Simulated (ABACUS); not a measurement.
InAgSe2 under changes of volume

One of the cells (27.051 Å³/atom); the others are scaled copies at fixed shape and fractional positions:

```xyz
8
Lattice="-3.0450 3.0450 5.8350 3.0450 -3.0450 5.8350 3.0450 3.0450 -5.8350" Properties=species:S:1:pos:R:3 pbc="T T T"
In    3.0450    0.0000    2.9175
In    0.0000    0.0000    5.8350
Ag    0.0000    3.0450    2.9175
Ag    0.0000    0.0000    0.0000
Se    1.5225   -1.5225    4.3762
Se    1.5225    1.5225    7.2937
Se   -1.5225    1.5225    4.3762
Se    1.5225    1.5225    1.4587
```

| Item | Value |
| --- | --- |
| Program | ABACUS 3.10.1 |
| Functional | PBE |
| Potentials or basis | PseudoDojo NC SR 0.4.1 PBE standard |
| Cutoff | 1361 eV |
| Density cutoff | 5442 eV |
| Basis | DZP LCAO (the cutoffs set its grid) |
| k mesh | 6 × 6 × 6 |
| Occupations | fermi-dirac, width 0.05 eV |
| Spin | no spin polarisation |

| volume (Å³/atom) | energy over the lowest point (meV/atom) | pressure (GPa) | largest force (eV/Å) |
| --- | --- | --- | --- |
| 25.428 | ? | ? | ? |
| 25.969 | 68.64 | 7.6 | 0.114 |
| 26.510 | 45.78 | 6.0 | 0.071 |
| 27.051 | 27.95 | 4.6 | 0.031 |
| 27.592 | 14.72 | 3.3 | 0.005 |
| 28.133 | 5.58 | 2.2 | 0.040 |
| 28.674 | 0.00 | 1.1 | 0.072 |

Problem. What does the run at 25.428 Å³/atom give?

Solution. Energy over the lowest point 97.18 meV/atom; pressure 9.4 GPa; largest force 0.159 eV/Å.

Worked out: A Birch-Murnaghan fit of order 3 (a polynomial in V^(-2/3)) to the other rows has its minimum at 29.37 Å³/atom, just outside them, with B0 = V·E''(V) = 45 GPa and B' = 5.1 at fixed shape and positions, which overstates the stiffness. It gives 97.26 meV/atom at 25.428 Å³/atom, against the run's 97.18, and -dE/dV = 9.4 GPa, against 9.4.

Energies are extrapolated to zero smearing.

Caveats: the atomic orbitals were generated for these runs and aren't a published set; the cell's inner coordinates are idealised or old, which leaves forces on the atoms; the basis of atomic orbitals isn't converged, which shifts pressures, moduli and gaps.

Cost: 7 timed runs behind this (PBE equation of state; inputs of 8 atoms) took 23 to 45 s of wall time each (median 25 s), on 4 MPI ranks of Intel Xeon Platinum 8488C (Sapphire Rapids). Launch command: `OMP_NUM_THREADS=1 mpirun -np 4 abacus > log`. The hosts were shared with other jobs.
